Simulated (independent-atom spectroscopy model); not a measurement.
Cd₂SnO₄: X-ray fluorescence

Material: Cd₂SnO₄, density 7.729 g/cm³ (from a cell in the Crystallography Open Database). Simulated primary fluorescence of a thick homogeneous sample (Sherman equation, xraylib cascade cross sections); no secondary enhancement or detector response. Only a fixed set of main lines is modelled (Kα, Kβ; from Sc Lℓ, Lη, Lα, Lβ1-4,6,15, Lγ1-3; from Gd Mα and Mβ, which are rough), and Siegbahn partners within 80 eV are merged at their weighted mean. Lines under 1 keV or 0.3 % are left out.

Conditions: 15 keV photons, incidence 90°, take-off 30° from the surface.

| energy (keV) | assignment | relative intensity | depth (μm) |
| --- | --- | --- | --- |
| 2.767 | Cd Lℓ | 2.8 | 1.0 |
| 2.957 | Cd Lη | 1.0 | 1.2 |
| 3.045 | Sn Lℓ | 2.1 | 1.3 |
| 3.133 | Cd Lα1,2 | 100.0 | 1.4 |
| 3.272 | Sn Lη | 0.93 | 1.5 |
| 3.317 | Cd Lβ1 | 46.8 | 1.6 |
| 3.389 | Cd Lβ3,4 | 23.5 | 1.6 |
| 3.430 | Cd Lβ6 | 0.90 | 1.7 |
| 3.443 | Sn Lα1,2 | 76.0 | 1.7 |
| 3.528 | Cd Lβ2,15 | 13.4 | 1.8 |
| 3.663 | Sn Lβ1 | 18.9 | 0.89 |
| 3.718 | Cd Lγ1 | 2.8 | 0.92 |
| 3.734 | Sn Lβ3,4 | 11.3 | 0.72 |
| 3.905 | Sn Lβ2,15 | 4.2 | 0.80 |
| 3.951 | Cd Lγ2,3 | 1.8 | 0.67 |
| 4.132 | Sn Lγ1 | 1.7 | 0.67 |
| 4.376 | Sn Lγ2,3 | 2.2 | 0.71 |

The depth is the 1/e sampling depth of each line in this geometry.

Task: How do the shares of the listed intensity compare with the atomic fractions?

Result: Cd: 62.2 % of the intensity, 28.6 % of the atoms; Sn: 37.8 % of the intensity, 14.3 % of the atoms. Excitation, fluorescence yield and absorption in the matrix differ from line to line. No peak is listed for O (not excited, outside the range or under the cut).
